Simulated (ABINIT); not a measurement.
# Si (P6_3/mmc) in ABINIT: notebook

The runs below take Si through single point, with LDA.

Program: ABINIT 10.8.3 (patched build). These are calculated values, not measurements. Logs are shortened: lines on timing, memory, paths and dates and some standing lists are left out, and cuts for length are marked. The log counts tension as positive stress, the text compression.

## (1) The structure

The structure is hexagonal, space group P6_3/mmc (No. 194). The conventional cell has a = 3.831 Å, b = 3.831 Å, c = 6.333 Å, α = 90.00°, β = 90.00°, γ = 120.00°. Si (site symmetry 3m) is surrounded by 4 Si at 2.35 to 2.37 Å.

This isn't the form of Si at room conditions, which is diamond.

## (2) Single point, LDA (cell squeezed)

Contents of run.abi:

```
# Pseudopotentials
pp_dirpath "./"
pseudos "Si.hgh"

# Structure
acell 3.7262965518 3.7262965518 6.1590373981 Angstrom
rprim
     1.0000000000     0.0000000000     0.0000000000
    -0.5000000000     0.8660254038     0.0000000000
     0.0000000000     0.0000000000     1.0000000000
ntypat 1
znucl 14
natom 4
typat 1 1 1 1
xred
     0.6666666667     0.3333333333     0.9369905000
     0.3333333333     0.6666666667     0.4369905000
     0.6666666667     0.3333333333     0.5630095000
     0.3333333333     0.6666666667     0.0630095000
chkprim 0
chksymtnons 0
tolsym 1.0e-6

# Plane-wave basis
ecut 489.804952 eV

# k points
kptopt 1
ngkpt 6 6 3
nshiftk 1
shiftk 0.0 0.0 0.0

# Exchange and correlation
ixc 7

# Bands and occupations
nband 12
occopt 3
tsmear 0.05 eV

# SCF cycle
nstep 100
tolvrs 1.0e-10

# Output
iomode 3
prtwf 0
prtden 0
prteig 0
prtebands 0
enunit 1
```

Potentials or basis: HGH LDA.

Launch:

```bash
abinit run.abi > log 2>&1
```

run.abo:

```text
.Version 10.8.3 of ABINIT
 Symmetries : space group P6_3/m m c (#194); Bravais hP (primitive hexag.)
================================================================================
 Values of the parameters that define the memory need of the present run
     intxc =       0    ionmov =       0      iscf =       7    lmnmax =       3
     lnmax =       3     mgfft =      48  mpssoang =       2    mqgrid =    3001
     natom =       4  nloc_mem =       1    nspden =       1   nspinor =       1
    nsppol =       1      nsym =      24    n1xccc =       0    ntypat =       1
    occopt =       3   xclevel =       1
       mpw =        1840          nfft =       43200          nkpt =          14
================================================================================
================================================================================

--------------------------------------------------------------------------------
------------- Echo of variables that govern the present computation ------------
--------------------------------------------------------------------------------
 -outvars: echo values of preprocessed input variables --------
            acell      7.0416799468E+00  7.0416799468E+00  1.1638893882E+01 Bohr
              amu      2.80855000E+01
          chkprim           0
      chksymtnons           0
             ecut      1.80000000E+01 Hartree
           enunit           1
              ixc           7
         kptrlatt        6    0    0      0    6    0      0    0    3
          kptrlen      3.49166816E+01
            natom           4
            nband          12
            ngfft          30      30      48
             nkpt          14
            nstep         100
             nsym          24
           ntypat           1
           occopt           3
           prtden           0
        prtebands           0
           prteig           0
            prtwf           0
            rprim      1.0000000000E+00  0.0000000000E+00  0.0000000000E+00
                      -5.0000000000E-01  8.6602540380E-01  0.0000000000E+00
                       0.0000000000E+00  0.0000000000E+00  1.0000000000E+00
          spgroup         194
           tolsym      1.00000000E-06
           tolvrs      1.00000000E-10
           tsmear      1.83746611E-03 Hartree
            typat      1  1  1  1
           xangst      1.8631482759E+00  1.0756891587E+00  5.7709595312E+00
                       6.5685381724E-17  2.1513783173E+00  2.6914408321E+00
                       1.8631482759E+00  1.0756891587E+00  3.4675965660E+00
                       6.5685381724E-17  2.1513783173E+00  3.8807786694E-01
            xcart      3.5208399734E+00  2.0327579065E+00  1.0905532998E+01
                       1.2412738193E-16  4.0655158129E+00  5.0860860568E+00
                       3.5208399734E+00  2.0327579065E+00  6.5528078249E+00
                       1.2412738193E-16  4.0655158129E+00  7.3336088403E-01
             xred      6.6666666667E-01  3.3333333333E-01  9.3699050000E-01
                       3.3333333333E-01  6.6666666667E-01  4.3699050000E-01
                       6.6666666667E-01  3.3333333333E-01  5.6300950000E-01
                       3.3333333333E-01  6.6666666667E-01  6.3009500000E-02
            znucl       14.00000

================================================================================

 chkinp: Checking input parameters for consistency.

================================================================================
== DATASET  1 ==================================================================

--- !DatasetInfo
iteration_state: {dtset: 1, }
dimensions: {natom: 4, nkpt: 14, mband: 12, nsppol: 1, nspinor: 1, nspden: 1, mpw: 1840, }
cutoff_energies: {ecut:  18.0, pawecutdg:  -1.0, }
electrons: {nelect:   1.60000000E+01, charge:   0.00000000E+00, occopt:   3.00000000E+00, tsmear:   1.83746611E-03, }
meta: {optdriver: 0, ionmov: 0, optcell: 0, iscf: 7, paral_kgb: 0, }
...

 Exchange-correlation functional for the present dataset will be:
  LDA: Perdew-Wang 92 LSD fit to Ceperley-Alder data - ixc=7
  J.P.Perdew and Y.Wang, PRB 45, 13244 (1992)

 Real(R)+Recip(G) space primitive vectors, cartesian coordinates (Bohr,Bohr^-1):
 R(1)=  7.0416799  0.0000000  0.0000000  G(1)=  0.1420116  0.0819904  0.0000000
 R(2)= -3.5208400  6.0982737  0.0000000  G(2)=  0.0000000  0.1639808  0.0000000
 R(3)=  0.0000000  0.0000000 11.6388939  G(3)=  0.0000000  0.0000000  0.0859188
 Unit cell volume ucvol=  4.9979845E+02 bohr^3
 Angles (23,13,12)=  9.00000000E+01  9.00000000E+01  1.20000000E+02 degrees

 getcut: wavevector=  0.0000  0.0000  0.0000  ngfft=  30  30  48
         ecut(hartree)=     18.000   => boxcut(ratio)=   2.15938

--- Pseudopotential description ------------------------------------------------
- pspini: atom type   1  psp file is ./Si.hgh
    3    1    1    0      2001   0.00000      pspcod,pspxc,lmax,lloc,mmax,r2well

 pspatm : COMMENT -
  the projectors are not normalized,
  so that the KB energies are not consistent with
  definition in PRB44, 8503 (1991).
  However, this does not influence the results obtained hereafter.

  -3.18497630E+02                                ecore*ucvol(ha*bohr**3)
--------------------------------------------------------------------------------

================================================================================

--- !BeginCycle
iteration_state: {dtset: 1, }
solver: {iscf: 7, nstep: 100, nline: 4, wfoptalg: 0, }
tolerances: {tolvrs: 1.00E-10, }
...

     iter   Etot(hartree)      deltaE(h)  residm     vres2
 ETOT  1  -15.846816238350    -1.585E+01 8.779E-03 4.972E+01
 ETOT  2  -15.864004336833    -1.719E-02 2.238E-03 2.474E+00
 ETOT  3  -15.864446791812    -4.425E-04 1.658E-04 5.351E-02
 ETOT  4  -15.864452951018    -6.159E-06 5.788E-05 6.597E-04
 ETOT  5  -15.864453023203    -7.218E-08 1.957E-05 1.063E-05
 ETOT  6  -15.864453024790    -1.587E-09 7.827E-06 9.537E-08
 ETOT  7  -15.864453024805    -1.499E-11 3.530E-06 6.063E-10
 ETOT  8  -15.864453024806    -4.619E-14 2.362E-06 1.115E-11

 At SCF step    8       vres2   =  1.11E-11 < tolvrs=  1.00E-10 =>converged.

 Cartesian components of stress tensor (hartree/bohr^3)
  sigma(1 1)= -1.79412554E-04  sigma(3 2)=  0.00000000E+00
  sigma(2 2)= -1.79412554E-04  sigma(3 1)=  0.00000000E+00
  sigma(3 3)= -1.80489322E-04  sigma(2 1)=  0.00000000E+00

--- !ResultsGS
iteration_state: {dtset: 1, }
comment   : Summary of ground state results
lattice_vectors:
- [  7.0416799,   0.0000000,   0.0000000, ]
- [ -3.5208400,   6.0982737,   0.0000000, ]
- [  0.0000000,   0.0000000,  11.6388939, ]
lattice_lengths: [   7.04168,    7.04168,   11.63889, ]
lattice_angles: [ 90.000,  90.000, 120.000, ] # degrees, (23, 13, 12)
lattice_volume:   4.9979845E+02
convergence: {deltae: -4.619E-14, res2:  1.115E-11, residm:  2.362E-06, diffor: null, }
etotal    :  -1.58644530E+01
entropy   :   0.00000000E+00
fermie    :   3.05431063E-01
cartesian_stress_tensor: # hartree/bohr^3
- [ -1.79412554E-04,   0.00000000E+00,   0.00000000E+00, ]
- [  0.00000000E+00,  -1.79412554E-04,   0.00000000E+00, ]
- [  0.00000000E+00,   0.00000000E+00,  -1.80489322E-04, ]
pressure_GPa:   5.2891E+00
xred      :
- [  6.6667E-01,   3.3333E-01,   9.3699E-01, Si]
- [  3.3333E-01,   6.6667E-01,   4.3699E-01, Si]
- [  6.6667E-01,   3.3333E-01,   5.6301E-01, Si]
- [  3.3333E-01,   6.6667E-01,   6.3010E-02, Si]
cartesian_forces: # hartree/bohr
- [  9.55966915E-29,  -2.53886768E-28,  -2.01890769E-04, ]
- [ -1.33835368E-28,   5.51927756E-29,  -2.01890769E-04, ]
- [ -5.73580149E-29,   2.75963878E-28,   2.01890769E-04, ]
- [  9.55966915E-29,  -7.72698858E-29,   2.01890769E-04, ]
force_length_stats: {min:   2.01890769E-04, max:   2.01890769E-04, mean:   2.01890769E-04, }
...

 Integrated electronic density in atomic spheres:
 ------------------------------------------------
 Atom  Sphere_radius  Integrated_density
    1        2.00000          1.84050475
    2        2.00000          1.84050475
    3        2.00000          1.84050475
    4        2.00000          1.84050475
================================================================================

 ----iterations are completed or convergence reached----

 Mean square residual over all n,k,spin=   46.921E-09; max=  23.616E-07
 reduced coordinates (array xred) for    4 atoms
       0.666666666667      0.333333333333      0.936990500000
       0.333333333333      0.666666666667      0.436990500000
       0.666666666667      0.333333333333      0.563009500000
       0.333333333333      0.666666666667      0.063009500000
 rms dE/dt=  1.3566E-03; max dE/dt=  2.3498E-03; dE/dt below (all hartree)
    1      -0.000000000000      0.000000000000      0.002349785230
    2       0.000000000000     -0.000000000000      0.002349785230
    3       0.000000000000     -0.000000000000     -0.002349785230
    4      -0.000000000000      0.000000000000     -0.002349785230

 cartesian coordinates (angstrom) at end:
    1      1.86314827590000     1.07568915865038     5.77095953116442
    2      0.00000000000000     2.15137831730076     2.69144083211442
    3      1.86314827590000     1.07568915865038     3.46759656598558
    4      0.00000000000000     2.15137831730076     0.38807786693558

 cartesian forces (hartree/bohr) at end:
    1      0.00000000000000    -0.00000000000000    -0.00020189076852
    2     -0.00000000000000     0.00000000000000    -0.00020189076852
    3     -0.00000000000000     0.00000000000000     0.00020189076852
    4      0.00000000000000    -0.00000000000000     0.00020189076852
 frms,max,avg= 1.1656169E-04 2.0189077E-04   0.000E+00  0.000E+00  0.000E+00 h/b

 cartesian forces (eV/Angstrom) at end:
    1      0.00000000000000    -0.00000000000000    -0.01038164072848
    2     -0.00000000000000     0.00000000000000    -0.01038164072848
    3     -0.00000000000000     0.00000000000000     0.01038164072848
    4      0.00000000000000    -0.00000000000000     0.01038164072848
 frms,max,avg= 5.9938431E-03 1.0381641E-02   0.000E+00  0.000E+00  0.000E+00 e/A
 length scales=  7.041679946817  7.041679946817 11.638893881633 bohr
              =  3.726296551800  3.726296551800  6.159037398100 angstroms
 Fermi (or HOMO) energy (eV) =   8.31120   Average Vxc (eV)=  -9.38633
 Eigenvalues (   eV  ) for nkpt=  14  k points:
 kpt#   1, nband= 12, wtk=  0.00926, kpt=  0.0000  0.0000  0.0000 (reduced coord)
  -4.58139   -2.08086    0.55352    6.59982    6.59982    7.84192    8.24058    8.24058
   9.38835   10.18324   10.18324   10.63887
 prteigrs : prtvol=0 or 1, do not print more k-points.

--- !EnergyTerms
iteration_state     : {dtset: 1, }
comment             : Components of total free energy in Hartree
kinetic             :  6.52189571971870E+00
hartree             :  1.05383501971661E+00
xc                  : -4.88339488497016E+00
Ewald energy        : -1.72170154260482E+01
psp_core            : -6.37252136901222E-01
local_psp           : -3.93498690932586E+00
non_local_psp       :  3.23253958220297E+00
internal            : -1.58643790356071E+01
'-kT*entropy'       : -7.39891983746477E-05
total_energy        : -1.58644530248055E+01
total_energy_eV     : -4.31693758839204E+02
band_energy         :  1.55613237230663E+00
...

 Cartesian components of stress tensor (hartree/bohr^3)
  sigma(1 1)= -1.79412554E-04  sigma(3 2)=  0.00000000E+00
  sigma(2 2)= -1.79412554E-04  sigma(3 1)=  0.00000000E+00
  sigma(3 3)= -1.80489322E-04  sigma(2 1)=  0.00000000E+00

-Cartesian components of stress tensor (GPa)         [Pressure=  5.2891E+00 GPa]
- sigma(1 1)= -5.27849957E+00  sigma(3 2)=  0.00000000E+00
- sigma(2 2)= -5.27849957E+00  sigma(3 1)=  0.00000000E+00
- sigma(3 3)= -5.31017919E+00  sigma(2 1)=  0.00000000E+00

== END DATASET(S) ==============================================================
================================================================================

 -outvars: echo values of variables after computation  --------
            acell      7.0416799468E+00  7.0416799468E+00  1.1638893882E+01 Bohr
           etotal     -1.5864453025E+01
            fcart      9.5596691538E-29 -2.5388676773E-28 -2.0189076852E-04
                      -1.3383536815E-28  5.5192775592E-29 -2.0189076852E-04
                      -5.7358014923E-29  2.7596387796E-28  2.0189076852E-04
                       9.5596691538E-29 -7.7269885829E-29  2.0189076852E-04
            rprim      1.0000000000E+00  0.0000000000E+00  0.0000000000E+00
                      -5.0000000000E-01  8.6602540380E-01  0.0000000000E+00
                       0.0000000000E+00  0.0000000000E+00  1.0000000000E+00
           strten     -1.7941255368E-04 -1.7941255363E-04 -1.8048932224E-04
                       0.0000000000E+00  0.0000000000E+00  0.0000000000E+00
           xangst      1.8631482759E+00  1.0756891587E+00  5.7709595312E+00
                       6.5685381724E-17  2.1513783173E+00  2.6914408321E+00
                       1.8631482759E+00  1.0756891587E+00  3.4675965660E+00
                       6.5685381724E-17  2.1513783173E+00  3.8807786694E-01
             xred      6.6666666667E-01  3.3333333333E-01  9.3699050000E-01
                       3.3333333333E-01  6.6666666667E-01  4.3699050000E-01
                       6.6666666667E-01  3.3333333333E-01  5.6300950000E-01
                       3.3333333333E-01  6.6666666667E-01  6.3009500000E-02
 Calculation completed.
```

Wall time 5.2 s (1 thread of Arm Neoverse V2, shared host); peak memory 0.07 GiB.

What came out:

- Free energy: -431.6938 eV
- Pressure: 5.3 GPa
- Largest force: 0.010 eV/Å
- Band gap on the k mesh: 0.17 eV, indirect (least direct gap 1.15 eV)
- Valence electrons inside the program's atomic spheres: Si 1.84 (radii [1.0584] Å)

Forces on the atoms (eV/Å):
```
Si   0.000  0.000 -0.010
Si   0.000  0.000 -0.010
Si   0.000  0.000  0.010
Si   0.000  0.000  0.010
```

Caveat: an odd mesh through Γ misses points on the zone boundary, where band edges often lie; HGH potentials are hard and often keep d shells in the core, so these values are rough.

## (3) Single point, LDA

Contents of run.abi:

```
# Pseudopotentials
pp_dirpath "./"
pseudos "Si.hgh"

# Structure
acell 3*1.0
rprim
     7.2401406968     0.0000000000     0.0000000000
    -3.6200703485     6.2701457705     0.0000000000
     0.0000000000     0.0000000000    11.9669212312
ntypat 1
znucl 14
natom 4
typat 1 1 1 1
xcart
     1.9156587304     1.1060060835     5.9336066543
    -0.0000000002     2.2120121673     2.7672956542
     1.9156587304     1.1060060835     3.5653263460
    -0.0000000002     2.2120121673     0.3990153459 Angstrom

# Plane-wave basis
ecut 14.0

# k points
kptopt 1
ngkpt 6 6 3
nshiftk 1
shiftk 0.0 0.0 0.0

# Exchange and correlation
ixc 7

# Bands and occupations
nband 12
occopt 3
tsmear 0.05 eV

# SCF cycle
nstep 100
tolvrs 1.0e-10

# Output
iomode 3
prtwf 0
prtden 0
prteig 0
prtebands 0
enunit 2
```

Potentials or basis: HGH LDA.

Launch:

```bash
abinit run.abi > log 2>&1
```

Wall time 5.2 s (1 thread of Arm Neoverse V1, shared host); peak memory 0.06 GiB.

It converged, with:

* Free energy: -431.6902 eV
* Pressure: -3.2 GPa
* Largest force: 0.024 eV/Å
* Band gap on the k mesh: 0.34 eV, indirect (least direct gap 0.92 eV)
* Valence electrons inside the program's atomic spheres: Si 1.79, 1.78 (radii [1.0584] Å)

Forces on the atoms (eV/Å):
```
Si   0.000  0.000  0.024
Si   0.000  0.000  0.024
Si   0.000  0.000 -0.024
Si   0.000  0.000 -0.024
```

Levels at points of the mesh, in eV from the valence-band top:
| k point | band 6 | band 7 | band 8 | band 9 | band 10 | band 11 |
| --- | --- | --- | --- | --- | --- | --- |
| (0.00, 0.00, 0.00) | -0.35 | 0.00 | 0.00 | 0.92 | 2.00 | 2.00 |
| (0.50, 0.00, 0.00) | -3.05 | -3.00 | -1.43 | 0.34 | 2.27 | 2.93 |

Caveat: an odd mesh through Γ misses points on the zone boundary, where band edges often lie; HGH potentials are hard and often keep d shells in the core, so these values are rough.
